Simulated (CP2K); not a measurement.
# ZrSe2 (P-3m1) in CP2K: settings compared, part 3 of 3

CP2K 2026.2.

**4. Band structure, r2SCAN**

zrse2_bands.inp reads:

```
&GLOBAL
  PROJECT zrse2_bands
  RUN_TYPE ENERGY_FORCE
  PRINT_LEVEL LOW
&END GLOBAL
&FORCE_EVAL
  METHOD QS
  STRESS_TENSOR ANALYTICAL
  &DFT
    BASIS_SET_FILE_NAME BASIS_MOLOPT_UZH
    POTENTIAL_FILE_NAME POTENTIAL_UZH
    &MGRID
      CUTOFF 700
      REL_CUTOFF 60
      NGRIDS 4
    &END MGRID
    &QS
      METHOD GPW
      EPS_DEFAULT 1.0E-9
    &END QS
    &KPOINTS
      SCHEME MONKHORST-PACK 8 8 5
      GAMMA_CENTERED T
      SYMMETRY T
      SYMMETRY_BACKEND SPGLIB
    &END KPOINTS
    &SCF
      SCF_GUESS ATOMIC
      EPS_SCF 1.0E-6
      MAX_SCF 100
      ADDED_MOS 15
      CHOLESKY OFF
      EPS_EIGVAL 1.0E-7
      &DIAGONALIZATION ON
        ALGORITHM STANDARD
      &END DIAGONALIZATION
      &MIXING ON
        METHOD BROYDEN_MIXING
        ALPHA 0.4
        BETA 1.5
        NBUFFER 8
      &END MIXING
      &SMEAR ON
        METHOD FERMI_DIRAC
        ELECTRONIC_TEMPERATURE [K] 116.045
      &END SMEAR
    &END SCF
    &XC
      &XC_FUNCTIONAL
        &MGGA_X_R2SCAN
        &END MGGA_X_R2SCAN
        &MGGA_C_R2SCAN
        &END MGGA_C_R2SCAN
      &END XC_FUNCTIONAL
    &END XC
    &PRINT
      &KPOINTS ON
      &END KPOINTS
      &MULLIKEN ON
      &END MULLIKEN
      &MO ON
        ENERGIES T
        OCCUPATION_NUMBERS T
        &EACH
          QS_SCF 0
        &END EACH
        ADD_LAST NUMERIC
      &END MO
      &BAND_STRUCTURE
        FILE_NAME bands.bs
        ADDED_MOS 6
        &KPOINT_SET
          UNITS B_VECTOR
          NPOINTS 6
          SPECIAL_POINT GAMMA 0.00000000 0.00000000 0.00000000
          SPECIAL_POINT M 0.50000000 0.00000000 0.00000000
          SPECIAL_POINT K 0.33333333 0.33333333 0.00000000
          SPECIAL_POINT GAMMA 0.00000000 0.00000000 0.00000000
          SPECIAL_POINT A 0.00000000 0.00000000 0.50000000
          SPECIAL_POINT L 0.50000000 0.00000000 0.50000000
          SPECIAL_POINT H 0.33333333 0.33333333 0.50000000
          SPECIAL_POINT A 0.00000000 0.00000000 0.50000000
        &END KPOINT_SET
        &KPOINT_SET
          UNITS B_VECTOR
          NPOINTS 6
          SPECIAL_POINT L 0.50000000 0.00000000 0.50000000
          SPECIAL_POINT M 0.50000000 0.00000000 0.00000000
        &END KPOINT_SET
        &KPOINT_SET
          UNITS B_VECTOR
          NPOINTS 6
          SPECIAL_POINT K 0.33333333 0.33333333 0.00000000
          SPECIAL_POINT H 0.33333333 0.33333333 0.50000000
        &END KPOINT_SET
      &END BAND_STRUCTURE
    &END PRINT
  &END DFT
  &SUBSYS
    &CELL
      A 3.7980000000 0.0000000000 0.0000000000
      B -1.8990000000 3.2891644836 0.0000000000
      C 0.0000000000 0.0000000000 6.1920000000
      PERIODIC XYZ
    &END CELL
    &COORD
      SCALED
      Zr  0.0000000000 0.0000000000 0.0000000000
      Se  0.6666666667 0.3333333333 0.7500000000
      Se  0.3333333333 0.6666666667 0.2500000000
    &END COORD
    &KIND Zr
      BASIS_SET TZVP-MOLOPT-SCAN-GTH-q12
      POTENTIAL GTH-SCAN-q12
    &END KIND
    &KIND Se
      BASIS_SET TZVP-MOLOPT-SCAN-GTH-q6
      POTENTIAL GTH-SCAN-q6
    &END KIND
    &PRINT
      &ATOMIC_COORDINATES ON
      &END ATOMIC_COORDINATES
      &CELL ON
      &END CELL
    &END PRINT
  &END SUBSYS
  &PRINT
    &FORCES ON
    &END FORCES
    &STRESS_TENSOR ON
    &END STRESS_TENSOR
  &END PRINT
&END FORCE_EVAL
```

Potentials or basis: POTENTIAL_UZH Zr GTH-SCAN-q12, Se GTH-SCAN-q6; TZVP-MOLOPT-SCAN-GTH basis.

Command:

```sh
OMP_NUM_THREADS=1 cp2k.psmp -i zrse2_bands.inp -o zrse2_bands.out
```

zrse2_bands.out:

```text

 CP2K| version string:                                       CP2K version 2026.2
 CP2K| Input file name                                           zrse2_bands.inp

 GLOBAL| Force Environment number                                              1
 GLOBAL| Basis set file name                                    BASIS_MOLOPT_UZH
 GLOBAL| Potential file name                                       POTENTIAL_UZH
 GLOBAL| MM Potential file name                                     MM_POTENTIAL
 GLOBAL| Coordinate file name                                      __STD_INPUT__
 GLOBAL| Method name                                                        CP2K
 GLOBAL| Project name                                                zrse2_bands
 GLOBAL| Run type                                                   ENERGY_FORCE
 GLOBAL| FFT library                                                       FFTW3
[... 6 lines left out ...]
 GLOBAL| Total number of message passing processes                             1
 GLOBAL| Number of threads for this process                                    1
 GLOBAL| CPU model name                                                  UNKNOWN

 CELL| Volume [angstrom^3]:                                            77.351992
 CELL| Vector a [angstrom]:       3.798     0.000     0.000   |a| =     3.798000
 CELL| Vector b [angstrom]:      -1.899     3.289     0.000   |b| =     3.798000
 CELL| Vector c [angstrom]:       0.000     0.000     6.192   |c| =     6.192000
 CELL| Angle (b,c), alpha [degree]:                                    90.000000
 CELL| Angle (a,c), beta  [degree]:                                    90.000000
 CELL| Angle (a,b), gamma [degree]:                                   120.000000
 CELL| Numerically orthorhombic:                                              NO
 CELL| Periodicity                                                           XYZ

 CELL_REF| Volume [angstrom^3]:                                        77.351992
 CELL_REF| Vector a [angstrom     3.798     0.000     0.000   |a| =     3.798000
 CELL_REF| Vector b [angstrom    -1.899     3.289     0.000   |b| =     3.798000
 CELL_REF| Vector c [angstrom     0.000     0.000     6.192   |c| =     6.192000
 CELL_REF| Angle (b,c), alpha [degree]:                                90.000000
 CELL_REF| Angle (a,c), beta  [degree]:                                90.000000
 CELL_REF| Angle (a,b), gamma [degree]:                               120.000000
 CELL_REF| Numerically orthorhombic:                                          NO
 CELL_REF| Periodicity                                                       XYZ
[... 627 lines left out ...]
 MO|     26               0.762373              20.745228               0.000000
 MO|     27               0.773325              21.043253               0.000000
 MO| Sum:                                                              24.000000
 MO| E(Fermi):            0.207571 a.u.          5.648305 eV
 MO| Band gap:            0.101488 a.u.          2.761616 eV

 [... the levels of further k-points ...]

 !-----------------------------------------------------------------------------!
                     Mulliken Population Analysis

 #  Atom  Element  Kind  Atomic population                           Net charge
       1     Zr       1         11.556920                              0.443080
       2     Se       2          6.221542                             -0.221542
       3     Se       2          6.221537                             -0.221537
 # Total charge                             24.000000                  0.000000

 !-----------------------------------------------------------------------------!

 KPOINTS| Band Structure Calculation
 KPOINTS| Number of k-point sets                                               3
 KPOINTS| Number of added MOs/bands                                            6
 KPOINTS| Number of k-points in set    1                                      43
 KPOINTS| In units of b-vector [2pi/Bohr]
 KPOINTS| Special point     1       GAMMA     0.000000     0.000000     0.000000
 KPOINTS| Special point     2           M     0.500000     0.000000     0.000000
 KPOINTS| Special point     3           K     0.333333     0.333333     0.000000
 KPOINTS| Special point     4       GAMMA     0.000000     0.000000     0.000000
 KPOINTS| Special point     5           A     0.000000     0.000000     0.500000
 KPOINTS| Special point     6           L     0.500000     0.000000     0.500000
 KPOINTS| Special point     7           H     0.333333     0.333333     0.500000
 KPOINTS| Special point     8           A     0.000000     0.000000     0.500000
 KPOINTS| Number of k-points in set    2                                       7
 KPOINTS| In units of b-vector [2pi/Bohr]
 KPOINTS| Special point     1           L     0.500000     0.000000     0.500000
 KPOINTS| Special point     2           M     0.500000     0.000000     0.000000
 KPOINTS| Number of k-points in set    3                                       7
 KPOINTS| In units of b-vector [2pi/Bohr]
 KPOINTS| Special point     1           K     0.333333     0.333333     0.000000
 KPOINTS| Special point     2           H     0.333333     0.333333     0.500000

 ENERGY| Total FORCE_EVAL ( QS ) energy [hartree]            -65.724555563953430

 FORCES| Atomic forces [hartree/bohr]
 FORCES|   Atom     x               y               z               |f|
 FORCES|      1 -5.05436821E-10 -1.05732338E-08 -3.53673717E-09   1.11605219E-08
 FORCES|      2 -2.25289458E-10  5.42154732E-09 -3.30092011E-03   3.30092011E-03
 FORCES|      3  7.33305610E-10  5.49198341E-09  3.30092124E-03   3.30092124E-03
 FORCES| Sum     2.57933081E-12  3.40296937E-10 -2.40609221E-09
 FORCES| Total atomic force                                       2.43003876E-09

 STRESS| Analytical stress tensor [bar]
 STRESS|                        x                   y                   z
 STRESS|      x        1.18011104107E+04  -1.20360081986E-02   3.27754001623E-03
 STRESS|      y       -1.20360081986E-02   1.18011072064E+04   1.22188165322E-02
 STRESS|      z        3.27754001623E-03   1.22188165322E-02   1.82906499972E+04
 STRESS| 1/3 Trace                                             1.39642892048E+04
 STRESS| Determinant                                           2.54726875566E+12

 STRESS| Eigenvectors and eigenvalues of the analytical stress tensor [bar]
 STRESS|                        1                   2                   3
 STRESS| Eigenvalues   1.18010966664E+04   1.18011209507E+04   1.82906499972E+04
 STRESS|      x           0.658806964615      0.752312025276      0.000000505046
 STRESS|      y           0.752312025274     -0.658806964615      0.000001882846
 STRESS|      z          -0.000001749216      0.000000860480      0.999999999998
```

bands.bs:

```text
# Set 1: 8 special points, 43 k-points, 33 bands
#  Special point 1          0.00000000     0.00000000     0.00000000  GAMMA
#  Special point 2          0.50000000     0.00000000     0.00000000  M
#  Special point 3          0.33333333     0.33333333     0.00000000  K
#  Special point 4          0.00000000     0.00000000     0.00000000  GAMMA
#  Special point 5          0.00000000     0.00000000     0.50000000  A
#  Special point 6          0.50000000     0.00000000     0.50000000  L
#  Special point 7          0.33333333     0.33333333     0.50000000  H
#  Special point 8          0.00000000     0.00000000     0.50000000  A
#  Point 1      Spin 1:     0.00000000     0.00000000     0.00000000       0.02325581
#   Band    Energy [eV]     Occupation
       1   -45.85949732     2.00000000
       2   -23.26064167     2.00000000
       3   -23.14418357     2.00000000
       4   -23.14418342     2.00000000
       5    -8.44106734     2.00000000
       6    -7.12551409     2.00000000
[... 25 lines left out ...]
      32    28.96620629     0.00000000
      33    30.17222827     0.00000000
#  Point 2      Spin 1:     0.08333333     0.00000000     0.00000000       0.02325581
#   Band    Energy [eV]     Occupation
       1   -45.85859977     2.00000000
       2   -23.25747722     2.00000000
       3   -23.15802120     2.00000000
       4   -23.14714417     2.00000000
       5    -8.37501484     2.00000000
[... 1396 lines left out ...]
       2   -23.25681486     2.00000000
       3   -23.16229430     2.00000000
       4   -23.14816874     2.00000000
       5    -8.09100262     2.00000000
       6    -7.49992123     2.00000000
[... 25 lines left out ...]
      32    29.45920332     0.00000000
      33    30.35842983     0.00000000
#  Point 43     Spin 1:     0.00000000     0.00000000     0.500
```

Results:

- Free energy: -1788.4561 eV
- Pressure: 1.4 GPa
- Largest force: 0.170 eV/Å
- Band gap on the k mesh: 0.74 eV, indirect (least direct gap 1.40 eV)
- Band gap along the path: 0.71 eV, indirect (least direct gap 1.40 eV)
- Mulliken charges: Zr +0.44; Se -0.22 e

Forces on the atoms (eV/Å):
```
Zr   0.000  0.000  0.000
Se   0.000  0.000 -0.170
Se   0.000  0.000  0.170
```

Levels at the corners of the path, in eV from the valence-band top:
| point | band 8 | band 9 | band 10 | band 11 | band 12 | band 13 | band 14 | band 15 | band 16 | band 17 |
| --- | --- | --- | --- | --- | --- | --- | --- | --- | --- | --- |
| Γ | -2.85 | -2.85 | -0.07 | -0.07 | -0.01 | 1.39 | 1.39 | 2.00 | 4.71 | 4.71 |
| M | -2.94 | -2.70 | -2.61 | -2.12 | -1.38 | 0.89 | 2.95 | 3.33 | 5.42 | 5.48 |
| K | -3.60 | -3.60 | -2.33 | -2.33 | -1.74 | 2.10 | 3.00 | 3.00 | 4.54 | 4.54 |
| Γ | -2.85 | -2.85 | -0.07 | -0.07 | -0.01 | 1.39 | 1.39 | 2.00 | 4.71 | 4.71 |
| A | -2.81 | -2.81 | -2.04 | -0.23 | -0.23 | 1.36 | 1.36 | 2.40 | 5.12 | 5.12 |
| L | -3.60 | -2.79 | -2.57 | -1.07 | -0.97 | 0.71 | 2.94 | 3.32 | 4.91 | 5.91 |
| H | -3.75 | -3.36 | -2.35 | -2.06 | -2.06 | 2.18 | 2.63 | 2.63 | 5.33 | 5.33 |
| A | -2.81 | -2.81 | -2.04 | -0.23 | -0.23 | 1.36 | 1.36 | 2.40 | 5.12 | 5.12 |
| L | -3.60 | -2.79 | -2.57 | -1.07 | -0.97 | 0.71 | 2.94 | 3.32 | 4.91 | 5.91 |
| M | -2.94 | -2.70 | -2.61 | -2.12 | -1.38 | 0.89 | 2.95 | 3.33 | 5.42 | 5.48 |
| K | -3.60 | -3.60 | -2.33 | -2.33 | -1.74 | 2.10 | 3.00 | 3.00 | 4.54 | 4.54 |
| H | -3.75 | -3.36 | -2.35 | -2.06 | -2.06 | 2.18 | 2.63 | 2.63 | 5.33 | 5.33 |

Caveat: Mulliken charges move with the basis; the basis of atomic orbitals isn't converged, which shifts pressures, moduli and gaps.

**5. Overview**

| level | potentials or basis | smearing | EPS_DEFAULT | NGRIDS | points a segment of the path (NPOINTS) | bands added on the path | CUTOFF of the grids | gap on the mesh (eV) | pressure (GPa) | largest force (eV/Å) |
| --- | --- | --- | --- | --- | --- | --- | --- | --- | --- | --- |
| PBEsol | POTENTIAL_UZH Zr GTH-PBE-q12, Se GTH-PBE-q6; TZVP-MOLOPT-PBE-GTH basis | fermi-dirac 0.05 eV | 1.0E-9 | 5 | 10 | 4 | 450 Ry | 0.34 | 0.3 | 0.32 |
| LDA | GTH_POTENTIALS Zr GTH-PADE-q12, Se GTH-PADE-q6; TZVP-MOLOPT-PBE-GTH basis | fermi-dirac 0.05 eV | 1.0E-10 | 5 | 8 | 6 | 450 Ry | 0.33 | -3.0 | 0.06 |
| r2SCAN | POTENTIAL_UZH Zr GTH-SCAN-q12, Se GTH-SCAN-q6; TZVP-MOLOPT-SCAN-GTH basis | fermi-dirac 0.01 eV | 1.0E-9 | 4 | 6 | 6 | 700 Ry | 0.74 | 1.4 | 0.17 |

Alike in all rows: task band structure; no spin polarisation; cell as given; k mesh 8 × 8 × 5.

Caveats: the basis of atomic orbitals isn't converged, which shifts pressures, moduli and gaps; the potentials were made for another functional, which shifts forces and pressure (some runs); this functional lacks dispersion, which binds the layers, so the pressure and a relaxed spacing across them are unreliable (some runs).

Absolute energies hang on the potentials; compare differences alone.

**6. Against experiment**

Step 2. A measured gap of ZrSe2 is 1.2 eV (indirect; quoted in “Stress-Tuned Optical Transitions in Layered 1T-MX2 (M= Hf, Zr, Sn; X= S, Se) Crystals”, 2022, arxiv:2210.12074); the calculated 0.29 eV misses it by -0.91 eV. Spin-orbit coupling on Se, Zr is left out. The value is that of PBEsol in an atomic basis (POTENTIAL_UZH Zr GTH-PBE-q12, Se GTH-PBE-q6; TZVP-MOLOPT-PBE-GTH basis), whose error adds to the functional's,, without temperature or zero-point motion. Semilocal functionals fall short of measured gaps as a rule.

Step 3. Measured gap of ZrSe2: 1.2 eV (indirect; quoted in “Stress-Tuned Optical Transitions in Layered 1T-MX2 (M= Hf, Zr, Sn; X= S, Se) Crystals”, 2022, arxiv:2210.12074). This calculation gives 0.29 eV (-0.91 eV). Spin-orbit coupling on Se, Zr is left out. The value is that of LDA in an atomic basis (GTH_POTENTIALS Zr GTH-PADE-q12, Se GTH-PADE-q6; TZVP-MOLOPT-PBE-GTH basis), whose error adds to the functional's,, without temperature or zero-point motion. Semilocal functionals fall short of measured gaps as a rule.

Step 4. Measured gap of ZrSe2: 1.2 eV (indirect; quoted in “Stress-Tuned Optical Transitions in Layered 1T-MX2 (M= Hf, Zr, Sn; X= S, Se) Crystals”, 2022, arxiv:2210.12074). This calculation gives 0.71 eV (-0.49 eV). Spin-orbit coupling on Se, Zr is left out. The value is that of r2SCAN in an atomic basis (POTENTIAL_UZH Zr GTH-SCAN-q12, Se GTH-SCAN-q6; TZVP-MOLOPT-SCAN-GTH basis), whose error adds to the functional's,, without temperature or zero-point motion.
